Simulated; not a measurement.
ZnSe: the gap under pressure

ZnSe, P6_3mc, a = 3.999 Å, c = 6.571 Å. This isn't the usual stable structure of the compound. The program: r2SCAN, PAW, 500 eV, Γ-centred 12×12×4 mesh on 4 atoms, Gaussian smearing 0.02 eV; no spin polarisation. Cell and atoms are relaxed at each pressure, and no other structure is tried; the real crystal is known to change phase within this range, so the rows at high pressure are metastable. The gap is sought over the whole zone. The pressures are the targets, met within 0.02 GPa.

```
P (GPa) gap y (eV)
   -3.0           ?
    0.0       1.920
    3.0       2.102
    8.0       2.355
   15.0       2.632
   30.0       2.862
   60.0       1.910
```

Q: Fit y = E0 + αP + βP² to the other rows and predict the missing gap.

A: Least squares on the rows shown. y = 1.9208 + 0.063016 P − 0.0010533 P². So α = 63.0 meV/GPa at zero pressure. At P = -3.0 the fit asked for gives 1.722 eV. The run gave 1.699 eV, so the fit is 0.023 eV too high, 2 % of the span of the series, against an rms of 0.002 eV on the fitted rows. The row lies outside the fitted range. With a term in P³ added, a fit to the same known rows predicts 1.721 eV, no real gain. Also, among the fitted rows a band edge sits at another point of the zone at 30, 60 GPa than at zero pressure, so one curve spans more than one gap, which can bend the series.

Spin-orbit coupling is left out; it would lift a valence top of Se p states by 0.1 to 0.15 eV. The mesh isn't the same in all rows (12×12×4, 12×12×6). Semilocal functionals give gaps under the measured ones; changes of the gap mostly carry over better.

Cost: 7 runs of about 8.9 core-minutes in all, on Intel Xeon 6975P-C (Granite Rapids) (shared hosts).